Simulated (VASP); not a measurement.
# TiSi (Cmmm) in VASP: further runs

Runs on TiSi. Level: PBE. Tasks: single point.

Everything below comes from runs of VASP 6.6.1. Logs are shortened: lines on timing, memory, paths and dates and some standing lists are left out, and cuts for length are marked.

**1. Starting point**

The structure is orthorhombic, space group Cmmm (No. 65). The conventional cell has a = 3.632 Å, b = 4.235 Å, c = 3.804 Å, α = 90.00°, β = 90.00°, γ = 90.00°. Ti (site symmetry mmm) is surrounded by 8 Si at 2.63 to 2.85 Å and 4 Ti at 2.79 Å. Around Si (site symmetry mmm) lie 8 Ti at 2.63 to 2.85 Å and 4 Si at 2.79 Å.

The cell comes from a database or a generator and needn't be the stable form of this composition.

**2. Single point, PBE**

Input file INCAR:

```
ADDGRID = F ; ALGO = Normal
EDIFF = 1E-6 ; ENCUT = 520
GGA = PE ; ISIF = 2
ISMEAR = -1 ; LASPH = T
LCHARG = F ; LREAL = F
LWAVE = F ; NELM = 100
PREC = Accurate ; SIGMA = 0.15
```

Input file KPOINTS:

```
k-points
0
Gamma
  7 7 5
```

Input file POSCAR:

```
TiSi
1.0
    1.8161780000     -2.1176240000      0.0000000000
    1.8161780000      2.1176240000      0.0000000000
    0.0000000000      0.0000000000      3.8039340000
Ti Si
1 1
Direct
    0.4834930000      0.4984350000      0.0139910000
   -0.0019200000      0.0131110000      0.5008130000
```

Potentials or basis: VASP PAW PBE potentials, release 64 (Ti_sv, Si).

On the command line:

```sh
> cat potpaw_PBE.64/Ti_sv/POTCAR potpaw_PBE.64/Si/POTCAR > POTCAR
> mpirun -np 1 vasp_std > vasp.out
```

OUTCAR:

```text
EDIFF = 1E-6
   ENCUT = 520
   GGA = PE
   ISIF = 2
   ISMEAR = -1
   LASPH = T
   LREAL = F
   NELM = 100
   PREC = Accurate

 Found    123 irreducible k-points:

 Following reciprocal coordinates:
            Coordinates               Weight
  0.000000  0.000000  0.000000      1.000000
  0.142857  0.000000  0.000000      2.000000
  0.000000  0.142857  0.000000      2.000000
  0.285714  0.000000  0.000000      2.000000
  0.000000  0.285714  0.000000      2.000000
  0.428571  0.000000  0.000000      2.000000
   k-points           NKPTS =    123   k-points in BZ     NKDIM =    123   number of bands    NBANDS=     12
   number of dos      NEDOS =    301   number of ions     NIONS =      2
   total plane-waves  NPLWV =  16128
   dimension x,y,z NGX =    24 NGY =   24 NGZ =   28
   dimension x,y,z NGXF=    48 NGYF=   48 NGZF=   56
   ions per type =               1   1
   NGX,Y,Z   is equivalent  to a cutoff of  14.30, 14.30, 12.24 a.u.
   NGXF,Y,Z  is equivalent  to a cutoff of  28.60, 28.60, 24.47 a.u.
 SYSTEM =  unknown system
   PREC   = accura    normal or accurate (medium, high low for compatibility)
   ISTART =      0    job   : 0-new  1-cont  2-samecut
   ICHARG =      2    charge: 1-file 2-atom 10-const
   ISPIN  =      1    spin polarized calculation?
   LNONCOLLINEAR =      F non collinear calculations
   LSORBIT =      F    spin-orbit coupling
   LASPH  =      T    aspherical Exc in radial PAW
   ENCUT  =  520.0 eV  38.22 Ry    6.18 a.u.   5.19  5.19  7.07*2*pi/ulx,y,z
   NELM   =    100;   NELMIN=  2; NELMDL= -5     # of ELM steps
   EDIFF  = 0.1E-05   stopping-criterion for ELM
   LREAL  =      F    real-space projection
   EDIFFG = 0.1E-04   stopping-criterion for IOM
   NSW    =      0    number of steps for IOM
   IBRION =     -1    ionic relax: 0-MD 1-quasi-New 2-CG
   NFREE  =      0    steps in history (QN), initial steepest desc. (CG)
   ISIF   =      2    stress and relaxation
   ISYM   =      2    0-nonsym 1-usesym 2-fastsym
   POTIM  = 0.5000    time-step for ionic-motion
   TEBEG  =    0.0;   TEEND  =   0.0 temperature during run
   PSTRESS=    0.0 pullay stress
   NELECT =      16.0000    total number of electrons
   NUPDOWN=      -1.0000    fix difference up-down
   EMIN   =  10.00;   EMAX   =-10.00  energy-range for DOS
   EFERMI =   0.00;   METHOD = LEGACY
   ISMEAR =    -1;   SIGMA  =   0.15  broadening in eV -4-tet -1-fermi 0-gaus
   EFERMI_NEDOS =   21; number of points for ismear=-14 and -15
   IALGO  =     38    algorithm
   IMIX   =      4    mixing-type and parameters
     AMIX     =   0.40;   BMIX     =  1.00
     AMIX_MAG =   1.60;   BMIX_MAG =  1.00
  volume/ion in A,a.u.               =      14.63        98.73
  Fermi-wavevector in a.u.,A,eV,Ry     =   1.338725  2.529824 24.384157  1.792185
  Thomas-Fermi vector in A             =   2.467173
   LORBIT       =      0    0 simple, 1 ext, 2 COOP (PROOUT), +10 PAW based schemes
   GGA     = PE    functional components
   LHFCALC =     F    Hartree Fock is set to
   AEXX    =    0.0000 exact exchange contribution
   IVDW    =     0    specifies the selected vdW correction
   LEPSILON=     F    determine dielectric tensor
   LRPA    =     F    only Hartree local field effects (RPA)
 non-spin polarized calculation
  energy-cutoff  :      520.00
  volume of cell :       29.26
 maximum number of plane-waves:       798
 NGX is ok and might be reduce to    24
   NGX = 11   NGY = 11   NGZ = 15

 number of electron      16.0000002 magnetization

 Free energy of the ion-electron system (eV)
  ---------------------------------------------------
  ext. energy  EPLUGINS =         0.00000000
  ---------------------------------------------------
  free energy    TOTEN  =       -14.34400121 eV

  energy without entropy =      -14.25127634  energy(sigma->0) =      -14.29763877

 E-fermi :  10.1404     XC(G=0): -11.7286

 val. band max:       10.1386499041   @ k =   0.1429   0.1429   0.4000
 cond. band min:      10.1954226156   @ k =   0.2857   0.4286   0.0000
 fundamental gap:      0.0567727115
 Fermi energy:        10.1404192855

 k-point     1 :       0.0000    0.0000    0.0000
  band No.  band energies     occupation
      1     -46.5606      2.00000
      2     -22.9621      2.00000
      3     -22.5580      2.00000
      4     -22.4593      2.00000
      5      -1.6038      2.00000
      6       7.6999      2.00000
      7       8.4788      1.99997
      8       8.9969      1.99902
      9      11.7943      0.00003
     10      12.4723      0.00000
     11      13.0399      0.00000
     12      15.2920      0.00000

 k-point     2 :       0.1429    0.0000    0.0000
  band No.  band energies     occupation
      1     -46.5476      2.00000
      2     -22.9487      2.00000
      3     -22.6310      2.00000
      4     -22.4861      2.00000
      5      -1.1964      2.00000
      6       7.9495      2.00000
      7       8.2608      1.99999
      8       8.9154      1.99943
      9      12.1092      0.00000
     10      12.5772      0.00000
     11      12.6273      0.00000
     12      13.4458      0.00000

 k-point     3 :       0.0000    0.1429    0.0000
  band No.  band energies     occupation
      1     -46.5476      2.00000
      2     -22.9487      2.00000
      3     -22.6310      2.00000
      4     -22.4861      2.00000
      5      -1.1964      2.00000
      6       7.9495      2.00000
      7       8.2608      1.99999
      8       8.9154      1.99943
      9      12.1092      0.00000
     10      12.5772      0.00000
     11      12.6273      0.00000
     12      13.4458      0.00000

 k-point     4 :       0.2857    0.0000    0.0000
  band No.  band energies     occupation
      1     -46.5181      2.00000
      2     -22.9186      2.00000
      3     -22.8538      2.00000
      4     -22.4826      2.00000
      5      -0.0156      2.00000
      6       7.1901      2.00000
      7       7.7026      2.00000
      8       8.8463      1.99964
      9      12.0128      0.00001
     10      12.3679      0.00000
     11      12.6224      0.00000
     12      13.5037      0.00000

 k-point     5 :       0.0000    0.2857    0.0000
  band No.  band energies     occupation
      1     -46.5181      2.00000
      2     -22.9186      2.00000
      3     -22.8538      2.00000
      4     -22.4826      2.00000
      5      -0.0156      2.00000
      6       7.1901      2.00000
      7       7.7027      2.00000
      8       8.8463      1.99964
      9      12.0128      0.00001
     10      12.3679      0.00000
     11      12.6224      0.00000
     12      13.5036      0.00000

 k-point     6 :       0.4286    0.0000    0.0000
  band No.  band energies     occupation
      1     -46.4944      2.00000
      2     -23.0356      2.00000
      3     -22.8943      2.00000
      4     -22.4718      2.00000
      5       1.7869      2.00000
      6       4.6081      2.00000
      7       7.3365      2.00000
      8       9.2454      1.99489
      9      11.7971      0.00003
     10      12.4512      0.00000
     11      13.8519      0.00000
     12      14.9335      0.00000

 [... further k-points ...]

------------------------ aborting loop because EDIFF is reached ----------------------------------------

  FORCE on cell =-STRESS in cart. coord.  units (eV):
  Direction    XX          YY          ZZ          XY          YZ          ZX
  --------------------------------------------------------------------------------------
  -------------------------------------------------------------------------------------
  Total        0.1803218     -0.1527481      0.1765918     -0.0000943     -0.0001283     -0.0752873
  in kB        9.8738965     -8.3640400      9.6696523     -0.0051640     -0.0070276     -4.1225158
  external PRESSURE =       3.7265029 kB  Pullay stress =       0.0000000 kB

 VOLUME and BASIS-vectors are now :
 -----------------------------------------------------------------------------
  energy-cutoff  :      520.00
  volume of cell :       29.26
      direct lattice vectors                 reciprocal lattice vectors
     1.816178000 -2.117624000  0.000000000     0.275303412 -0.236113682  0.000000000
     1.816178000  2.117624000  0.000000000     0.275303412  0.236113682  0.000000000
     0.000000000  0.000000000  3.803934000     0.000000000  0.000000000  0.262885739

 POSITION                                       TOTAL-FORCE (eV/Angst)
 -----------------------------------------------------------------------------------
      1.78336      0.03164      0.05322         0.332220      0.000231     -0.427192
      1.83650     -2.08579      1.90506        -0.332220     -0.000231      0.427192
 -----------------------------------------------------------------------------------
    total drift:                               -0.000024      0.000053      0.000147

  FREE ENERGIE OF THE ION-ELECTRON SYSTEM (eV)
  ---------------------------------------------------
  free  energy   TOTEN  =       -14.3440012095 eV

  energy  without entropy=      -14.2512763388  energy(sigma->0) =      -14.29763877
```

It took 13 s on 1 thread of Intel Xeon 6975P-C (Granite Rapids), shared host; peak memory 0.17 GiB.

The run converged, but some of its settings lie outside the range that counts as converged, so its numbers aren't taken as properties of the crystal.

Results:

| Item | Value |
| --- | --- |
| Free energy | -14.3440 eV |
| Pressure | 0.4 GPa |
| Largest force | 0.541 eV/Å |
| Band gap on the k mesh | none (metal or under the smearing width) |

**3. Single point, PBE**

Edit INCAR of step 2 so:

```diff
@@ -1,3 +1,3 @@
 ADDGRID = F ; ALGO = Normal
-EDIFF = 1E-6 ; ENCUT = 520
+EDIFF = 1E-6 ; ENCUT = 280
 GGA = PE ; ISIF = 2
```

Input file KPOINTS:

```
k-points
0
Gamma
  10 10 8
```

Input file POSCAR:

```
TiSi
1.0
    1.8161780000     -2.1176240000      0.0000000000
    1.8161780000      2.1176240000      0.0000000000
    0.0000000000      0.0000000000      3.8039340000
Ti Si
1 1
Direct
    0.5000000000      0.5000000000      0.0000000000
    0.0000000000      0.0000000000      0.5000000000
```

Potentials or basis: VASP PAW PBE potentials, release 64 (Ti_sv, Si).

On the command line:

```sh
> cat potpaw_PBE.64/Ti_sv/POTCAR potpaw_PBE.64/Si/POTCAR > POTCAR
> mpirun -np 1 vasp_std > vasp.out
```

Run time: 6.8 s. Hardware: 1 thread of Intel Xeon 6975P-C (Granite Rapids), shared host; peak memory 0.13 GiB.

The run converged, but some of its settings lie outside the range that counts as converged, so its numbers aren't taken as properties of the crystal.

Results:

* Free energy: -14.3435 eV
* Band gap on the k mesh: none (metal or under the smearing width)

Caveat: the cutoff is under 1.25 times the usual one of these potentials, so pressure, stress and relaxed cells hold a basis-set (Pulay) error.

**4. The reference run**

An earlier run on the cell as given: functional PBEsol; potentials or basis VASP PAW PBE potentials, release 64 (Ti_sv, Si); cutoff 520 eV; k mesh 10 × 10 × 7; occupations fermi-dirac, width 0.05 eV; no spin polarisation.

* Pressure: -4.3 GPa
* Band gap on the k mesh: none (metal or under the smearing width)
